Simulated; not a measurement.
A plane-wave run on SrAl$_{2}$H$_{2}$

input.yaml

```yaml
crystal:
  lattice:
    - [2.288974, 3.964615, 0.0]
    - [-2.288974, 3.964615, 0.0]
    - [0.0, 0.0, 4.77633]
  atoms:
    - { symbol: H, position: [0.3333, 0.3334, 0.0976] }
    - { symbol: H, position: [0.6667, 0.6666, 0.9024] }
    - { symbol: Al, position: [0.3333, 0.3334, 0.4589] }
    - { symbol: Al, position: [0.6667, 0.6666, 0.5411] }
    - { symbol: Sr, position: [0.0, 0.0, 0.0] }
  symmetry: { tolerance: 0.0003 }
kpoints:
  mp_grid: { grid: [9, 9, 7], shift: [0, 0, 0] }
  band_path:
    path:
      - [0.0, 0.0, 0.0]
      - [0.4999999, 0.50000003, 0.0]
      - [0.33333327, 0.6666668, 0.0]
      - [0.0, 0.0, 0.0]
      - [0.0, 0.0, 0.5]
      - [0.4999999, 0.50000003, 0.5]
      - [0.33333327, 0.6666668, 0.5]
      - [0.0, 0.0, 0.5]
      - [0.4999999, 0.50000003, 0.5]
      - [0.4999999, 0.50000003, 0.0]
      - [0.33333327, 0.6666668, 0.5]
    npoints: 6
magnetization:
  spin_polarized: false
scf:
  occupations: { method: fermi_dirac, width: 0.0402 }
  lower_state_search: "off"
  max_iter: 200
hamiltonian:
  pseudopotentials: { kind: paw }
  xc: pbe
basis:
  ecutwfc: 420
  fft_grid_basis: typed
output:
  forces: true
  stress: true
  eigenvalues: true
  bader: true
  populations: true
  elf: true
  write_potential: true
  volumetric_format: npy
  dos:
    e_range: [-12, 8]
    de: 0.05
    projected: { site_lists: { Al: [Al], H: [H], Sr: [Sr] } }
checkpoint:
  read: saved_state
```

The run starts from an earlier solution of this cell. 

Parts of the output:

```
SCF iter   1: F=—  Δρ=4.17e-4  dr2=4.44e-4
SCF iter   2: F=—  Δρ=2.14e-4  dr2=1.13e-4
SCF iter   3: F=—  Δρ=3.59e-5  dr2=1.56e-6
SCF iter   4: F=—  Δρ=9.65e-6  dr2=9.93e-8
SCF iter   5: F=-4652.4661 eV  Δρ=1.10e-6  dr2=1.46e-9
Free energy (F): -4652.4661 eV
Harris-Foulkes:  -4652.4661 eV  (|F-HF|=2.08e-10)
Internal energy: -4652.4647 eV  (E = F + TS)
E sigma→0 (E₀):  -4652.4654 eV
Entropy (-TS):   -0.0014 eV (-0.279 meV/atom)
Fermi energy:    6.1048 eV
--- Per-component energies (eV) ---
  E_band       = -108.0655
  E_kinetic    = 314.3235
  E_local      = -741.5460  (includes V_loc(G=0)·N_el)
  E_nonlocal   = 225.5242
  E_hartree    = 192.0466
  E_xc         = -269.1358
  E_vxc        = -241.0430  (∫ρ·V_xc dr)
  E_paw        = -3630.6286  (= ΣΔE_a)
  E_vpaw       = -49.4155  (= ΣTr[D̂ρ^β])
  E_aug_tail   = -0.0023  (compensation charges beyond the density's cutoff)
  E_ewald      = -743.0463
  E_smearing   = -0.0014  (= −TS)
--- Forces (eV/Å), atoms counted from 1 ---
  atom   1  H      0.0000     0.0000     0.0554
  atom   2  H      0.0000     0.0000    -0.0554
  atom   3  Al     0.0000     0.0000     0.0359
  atom   4  Al     0.0000     0.0000    -0.0359
  atom   5  Sr     0.0000     0.0000     0.0000
--- Stress (GPa, compression-positive) ---
       -1.4512       0.0000       0.0000
        0.0000      -1.4512       0.0000
        0.0000       0.0000      -1.3249
  P = ⅓ Tr σ = -1.4091 GPa (-14.091 kbar)
--- Löwdin populations: 5 sites ---
  site symbol       q [e]
     0      H      1.2742
     1      H      1.2742
     2     Al      3.5153
     3     Al      3.5153
     4     Sr      8.2020
  spilling = 0.0122 (of n_electrons = 18.0000)
```

Origin: a database entry at a rescaled volume.

Cost: the run behind this (5 atoms in its input) took 76 s (wall time) on one thread (processor not recorded). The program was a development build.
